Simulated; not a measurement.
All numbers below come from DFT PBE, scalar-relativistic, plane waves, PAW. All cells share a 420 eV cutoff and Γ-centred k meshes spaced about 0.3 Å⁻¹ or finer (0.25 for metals, 2π included). No spin polarisation.

A search over trial structures of ZrH gave this relaxed cell.

```
Zr H
1.0
     3.22961    0.00000    0.00000
     0.00000    3.22961    0.00000
     0.00000    0.00000    5.02478
Zr H
2 2
Direct
  0.50000 0.00000 0.00000
  0.00000 0.50000 0.50000
  0.00000 0.00000 0.25000
  0.00000 0.00000 0.75000
```

Q: Is this structure dynamically stable?

A: As far as tested, yes. The phonons on a 2×2×1 q mesh of the computed 4-atom cell show no imaginary mode. (Phonon run: 12×12×8 k mesh, Gaussian smearing of 0.10 eV.) After random moves of the atoms it relaxes back. The optical modes at Γ run from 142 to 1306 cm⁻¹. The cell is of the cooperite type. Around Zr lie 4 H at 2.05 Å; H has 4 Zr at 2.05 Å and 2 H at 2.51 Å. It has the structure into which a cell as deposited in COD relaxes. The phonon run warned that its eigensolver hadn't fully converged.

Phonons of metals hang on the k mesh and the smearing.

Wall time of the runs, where recorded: PBE cell relaxation (2 runs, 4 atoms), 44 to 52 s each on one thread; PBE phonon run, 3.3 min on 3 threads. They ran on Intel Xeon Platinum 8259CL (Skylake/Cascade Lake). This isn't a like-for-like benchmark. The hosts were shared with other jobs. The program was a development build.
